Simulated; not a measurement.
**Calculated S-33 nuclear quadrupole resonance for SrY2S4**

Cell: a computed structure from the Materials Project (it need not be an observed phase).

Space group I-42d (No. 122); a = 8.5481, c = 8.5261 Å.

| site | Wyckoff | site symmetry | x | y | z |
| --- | --- | --- | --- | --- | --- |
| Sr | 4b | -4.. | 0.5000 | 0.0000 | 0.2500 |
| Y | 8d | .2. | 0.1202 | 0.2500 | 0.1250 |
| S | 16e | 1 | 0.0725 | 0.1735 | 0.8156 |

One atom of each set is listed; the run and its k-mesh use a cell of 14 atoms with edges of 7.40, 7.40, 7.40 Å.

Level of theory: DFT, PBE, plane waves and PAW (field gradients read without the response of the frozen cores, which leaves them typically 4 to 6 % off), scalar-relativistic, 420 eV cutoff, Γ-centred 5×5×5 k-points, Fermi–Dirac smearing 0.02 eV.

S-33: I = 3/2, Q = -69.40 mb (year-2017 value). Static lattice, zero field.

Q: Predict the zero-field S-33 lines of each site.

A: For I = 3/2 there is one line, ν = (|C_Q|/2)(1 + η²/3)^½.

| site | atoms | V_zz (10²¹ V/m²) | C_Q (MHz) | η | line frequencies (MHz) |
| --- | --- | --- | --- | --- | --- |
| S | 8 | 2.43 | -4.08 | 0.68 | 2.19 |

Without spin–orbit coupling (the program notes it for Sr and Y) the gradients can shift by some per cent, and by up to a factor of two, as the program warns.

Hardware: 1 thread of Intel Xeon Platinum 8488C (Sapphire Rapids) (x86_64; 16 cores open to the job, memory cap 3.0 GiB, no GPU), a shared host with a load of 0.2 a core. Wall time 32 s, CPU time 32 s, peak memory 0.69 GiB.
